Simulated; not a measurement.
# BaMoO3: the cost of one run

Computed with an electronic-structure code (DFT PBE, scalar-relativistic, plane waves, PAW, unless a step's input says otherwise).

**1. The system as given**

Symmetry: Pm-3m, No. 221, cubic system. Conventional cell: a = 4.059 Å, b = 4.059 Å, c = 4.059 Å, α = 90.00°, β = 90.00°, γ = 90.00°. Ba (site symmetry m-3m) has 12 O at 2.87 Å as nearest neighbours. Mo (site symmetry m-3m) has 6 O at 2.03 Å as nearest neighbours. Around O (site symmetry 4/mmm) lie 2 Mo at 2.03 Å and 4 Ba at 2.87 Å.

Coordinates:

```xyz
5
Lattice="4.0587 0.0000 0.0000 0.0000 4.0587 0.0000 0.0000 0.0000 4.0587" Properties=species:S:1:pos:R:3 pbc="T T T"
Ba    2.0293    2.0293    2.0293
Mo    0.0000    0.0000    0.0000
O     0.0000    2.0293    0.0000
O     0.0000    0.0000    2.0293
O     2.0293    0.0000    0.0000
```

This cell comes from an earlier session at PBE: 13.371 Å³/atom at 0.00 GPa, on a 8×8×8 mesh.

Volume factors to run: 0.980, 1.020, 0.960, 1.040.

**2. Volume × 0.980**

Input file input.yaml:

```yaml
crystal:
  lattice:
    - [4.031415864, 0.0, 0.0]
    - [0.0, 4.031415864, 0.0]
    - [0.0, 0.0, 4.031415864]
  atoms:
    - { symbol: Ba, position: [0.5, 0.5, 0.5] }
    - { symbol: Mo, position: [0.0, 0.0, 0.0] }
    - { symbol: O, position: [0.0, 0.5, 0.0] }
    - { symbol: O, position: [0.0, 0.0, 0.5] }
    - { symbol: O, position: [0.5, 0.0, 0.0] }
basis:
  ecutwfc: 420
  ecutrho_ratio: 4
kpoints:
  mp_grid: { grid: [8, 8, 8] }
hamiltonian:
  xc: pbe
scf:
  occupations: { method: gaussian, width: 0.05 }
output:
  forces: true
  stress: true
  eigenvalues: true
```

The run is started by

```sh
$ dft run input.yaml --threads 2 --pin off --max-ram 5120MiB --backend cpu --events-out ev --progress --plain --runs-dir out
```

**Question.** How long does this run take on 2 threads of Intel Xeon Platinum 8488C (Sapphire Rapids), shared host, and how much memory does it need?

About 1.7 s, with a peak of 0.42 GiB.
